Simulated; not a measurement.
## CdF2: the effect of functional

Crystal: CdF2.

```
CELL_PARAMETERS angstrom
0.00000 2.69400 2.69400
2.69400 0.00000 2.69400
2.69400 2.69400 0.00000
ATOMIC_POSITIONS crystal
Cd 0.00000 0.00000 0.00000
F 0.75000 0.75000 0.75000
F 0.25000 0.25000 0.25000
```

Alike in all runs:

```yaml
Program: an electronic-structure code
Task: band structure
Potentials_or_basis: all-electron LAPW, scalar-relativistic
Basis_error_allowed: 0.002 eV/atom
k_mesh: 9 × 9 × 9
Occupations: fermi-dirac, width 0.05 eV
Spin: no spin polarisation
```

```tsv
functional	cutoff	gap on the mesh (eV)	pressure (GPa)
PBEsol	293 eV (chosen from the basis error)	2.96	-0.2
LDA	292 eV (chosen from the basis error)	2.82	-5.7
r2SCAN	293 eV (chosen from the basis error)	?	?
PBE	293 eV (chosen from the basis error)	3.12	5.4
```

**Question.** What does the run with functional r2SCAN give?

**Answer.** gap on the mesh 3.83 eV; pressure 0.0 GPa.

Time and hardware: 4 timed runs behind this (inputs of 3 atoms) needed 8.1 to 9.7 s of wall time each, on 2 threads of Arm Neoverse V2. The hosts were shared with other jobs. The program was a development build.
